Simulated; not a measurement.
ScPt: convergence with k mesh

Input of the first run (k mesh 3 × 3 × 3); the others differ in this setting and in those tied to it:

The input input.yaml:

```yaml
crystal:
  lattice:
    - [3.27, 0.0, 0.0]
    - [0.0, 3.27, 0.0]
    - [0.0, 0.0, 3.27]
  atoms:
    - { symbol: Pt, position: [0.0, 0.0, 0.0] }
    - { symbol: Sc, position: [0.5, 0.5, 0.5] }
hamiltonian:
  xc: lda
  pseudopotentials: { kind: paw, source: jth, xc_functional: pbe }
kpoints:
  mp_grid: { grid: [3, 3, 3] }
scf:
  occupations: { method: gaussian, width: 0.05 }
output:
  forces: true
  stress: true
  eigenvalues: true
```

Potentials or basis: JTH PAW.

Command:

```sh
$ dft run input.yaml --threads 2 --pin off --max-ram 5632MiB --backend cpu --events-out ev --progress --plain --runs-dir out
```

Hardware: 2 threads of Arm Neoverse V2, on a shared host.

| k mesh | energy less the tightest run, at zero smearing (meV/atom) | pressure (GPa) | SCF cycles | CPU time (s) | peak memory (GiB) |
| --- | --- | --- | --- | --- | --- |
| 3 × 3 × 3 | 161.84 | -7.20 | 12 | 1.4 | 0.29 |
| 4 × 4 × 4 | 16.91 | -4.72 | 9 | 2.2 | 0.31 |
| 5 × 5 × 5 | 72.13 | -4.86 | 10 | 2.2 | 0.31 |
| 6 × 6 × 6 | -47.21 | -6.37 | 10 | 4.1 | 0.35 |
| 7 × 7 × 7 | 28.14 | -4.91 | 10 | 4.1 | 0.35 |
| 9 × 9 × 9 | -3.27 | -5.48 | 9 | 6.6 | 0.38 |
| 11 × 11 × 11 | -8.19 | -5.82 | 9 | 10 | 0.42 |
| 13 × 13 × 13 | 0.00 | -5.57 | 10 | 16 | 0.47 |

Not settled before the last step: the energy (to 1 meV/atom), the pressure (to 0.1 GPa). Meshes of other sizes hit other points, so gaps and Fermi surfaces needn't settle smoothly. The tightest run that finished is the yardstick and may itself not be fully converged.

The run has no spin-orbit coupling, so splittings on Pt are missing.
